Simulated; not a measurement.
**Zr2AlSi: what symmetry allows forces and stress to be**

```xyz
4
Lattice="4.0140 0.0000 0.0000 0.0000 1.8955 4.9986 0.0000 -1.8955 4.9986" Properties=species:S:1:pos:R:3 pbc="T T T"
Zr    0.0000    0.0000    1.3316
Zr    2.0070    0.0000    8.5211
Al    0.0000    0.0000    4.1842
Si    2.0070    0.0000    5.9574
```

All numbers below come from an electronic-structure code, DFT PBE, scalar-relativistic, plane waves, PAW.

Settings: cutoff 420 eV, Γ-centred mesh 12×12×12 on the computed 4-atom cell, Gaussian smearing of 0.10 eV; no spin polarisation.

This distorted cell has space group Amm2, with 4 operations.

Problem. Without a calculation: in which directions can each atom feel a force?

Solution. A force must be left unchanged by every operation that keeps its atom in place, so it lies in the space that those operations leave fixed. Atoms that the group maps onto each other feel forces of one size.
```
atom site symmetry operations at the site equivalent to atom allowed force (Cartesian)
 Zr1            mm2                       4                   1   along (0.00, 0.00, 1.00)
 Zr2            mm2                       4                   2   along (0.00, 0.00, 1.00)
 Al3            mm2                       4                   3   along (0.00, 0.00, 1.00)
 Si4            mm2                       4                   4   along (0.00, 0.00, 1.00)
```

That leaves 4 independent force components of 12, tied by 1 condition that the forces sum to zero, so 3 remain. A relaxation in this cell that keeps the symmetry moves the atoms in these directions alone.

Problem. And the stress tensor?

Solution. It must be invariant under the point group, which leaves 3 independent components: yz, xz, xy vanish.

Problem. Do the computed values obey this?

Solution. Yes. Forces (eV/Å):
```
Zr1  0.000  0.000  0.991
Zr2  0.000  0.000  1.360
Al3  0.000  0.000 -0.160
Si4  0.000  0.000 -2.191
```

Stress (GPa, compression positive, xx yy zz yz xz xy): -6.22 1.20 6.99 0.00 0.00 0.00. The program imposes the same operations on density, forces and stress, so this confirms the analysis and is no independent test of the calculation.

Time and hardware: the PBE single point behind this (4 atoms in its input) took 69 s of wall time on one thread (processor not recorded). Command: `dft run input.yaml --threads 1 --pin off --max-ram 1331MiB --backend cpu --events-out ev --progress --plain --runs-dir out`. The program was a development build.
